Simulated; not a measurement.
# TlBiS2: the cost of one run

Program: an electronic-structure code. These are calculated values, not measurements.

1 further run of the same task is left out (set aside as unsound or not needed).

## (1) The structure to begin with

The structure is trigonal, space group R-3m (No. 166). The conventional cell has a = 4.104 Å, b = 4.104 Å, c = 21.872 Å, α = 90.00°, β = 90.00°, γ = 120.00°. Tl (site symmetry -3m) is surrounded by 6 S at 3.16 Å. Bi (site symmetry -3m) is surrounded by 6 S at 2.83 Å. Around S (site symmetry 3m) lie 3 Bi at 2.83 Å and 3 Tl at 3.16 Å.

Coordinates:

```
CELL_PARAMETERS angstrom
2.05205 1.18475 7.29067
-2.05205 1.18475 7.29067
0.00000 -2.36950 7.29067
ATOMIC_POSITIONS crystal
Tl 0.50000 0.50000 0.50000
Bi 0.00000 0.00000 0.00000
S 0.26240 0.26240 0.26240
S 0.73760 0.73760 0.73760
```

The structure comes from the Crystallography Open Database.

## (2) Another functional, on a distorted cell: r2SCAN

Against the listed cell: strain xx, yy, zz, yz, xz, xy = -0.9, -0.9, -9.9, +0.0, +0.0, +0.0 %; atoms moved by 0.10 Å root mean square, at most 0.14 Å.

input.yaml

```yaml
crystal:
  lattice:
    - [2.0326981263, 1.1735788104, 6.5657586819]
    - [-2.0326981263, 1.1735788104, 6.5657586819]
    - [0.0, -2.3471576208, 6.5657586819]
  atoms:
    - { symbol: Tl, position: [0.5, 0.5, 0.5] }
    - { symbol: Bi, position: [0.0, 0.0, 0.0] }
    - { symbol: S, position: [0.2688658601, 0.2688658601, 0.2688658601] }
    - { symbol: S, position: [0.7311341399, 0.7311341399, 0.7311341399] }
basis:
  ecutwfc: 500
kpoints:
  mp_grid: { grid: [12, 12, 12] }
hamiltonian:
  xc: r2scan
scf:
  occupations: { method: gaussian, width: 0.05 }
output:
  forces: true
  stress: true
  eigenvalues: true
```

On the command line:

```
> dft run input.yaml --threads 1 --pin off --max-ram 1331MiB --backend cpu --events-out ev --progress --plain --runs-dir out
```

Q: Estimate wall time and peak memory on 1 thread of an x86-64 CPU, shared host.

About 95 s, with a peak of 0.88 GiB.
